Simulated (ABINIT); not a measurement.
The system is HfSeS.

```
Hf Se S
1.0
     3.70204    0.00000    0.00000
    -1.85102    3.20606    0.00000
     0.00000    0.00000    6.28316
Hf Se S
1 1 1
Direct
  0.00000 0.00000 0.98812
  0.33333 0.66667 0.24248
  0.66667 0.33333 0.76939
```

The cell comes from a database or a generator and needn't be the stable form of this composition.

Base run:

| Quantity | Value |
| --- | --- |
| Program | ABINIT 10.8.3 (patched build) |
| Functional | r2SCAN |
| Potentials or basis | JTH PAW PBE v2.0 |
| Cutoff | 653 eV |
| k mesh | 8 × 8 × 5 |
| Occupations | fermi-dirac, width 0.05 eV |
| Spin | no spin polarisation |

Its results: band gap on the k mesh 1.15 eV, indirect (least direct gap 1.97 eV); pressure 0.4 GPa; largest force 0.049 eV/Å.

Question: The run is repeated on the same cell with these changes: functional from r2SCAN to BLYP. What comes out?

Answer: Band gap on the k mesh 0.86 eV, indirect (least direct gap 1.63 eV); pressure 5.1 GPa; largest force 0.478 eV/Å.

r2SCAN gives the wider gap, since meta-GGAs in the generalised Kohn-Sham scheme recover part of the derivative discontinuity.

Caveats: the PAW data sets were made with another functional, which shifts forces and pressure a little; spin-orbit coupling is left out, which moves the levels of the heavy elements; this functional lacks dispersion, which binds the layers, so the pressure and a relaxed spacing across them are unreliable (some runs).

Wall times with 3 atoms in the input: BLYP band structure, 2 min; r2SCAN band structure, 6.4 min. They ran on one thread of Arm Neoverse V2. Launch command: `abinit run.abi > log 2>&1`. Each time covers all that its run computed. The hosts were shared with other jobs, which can slow a run.
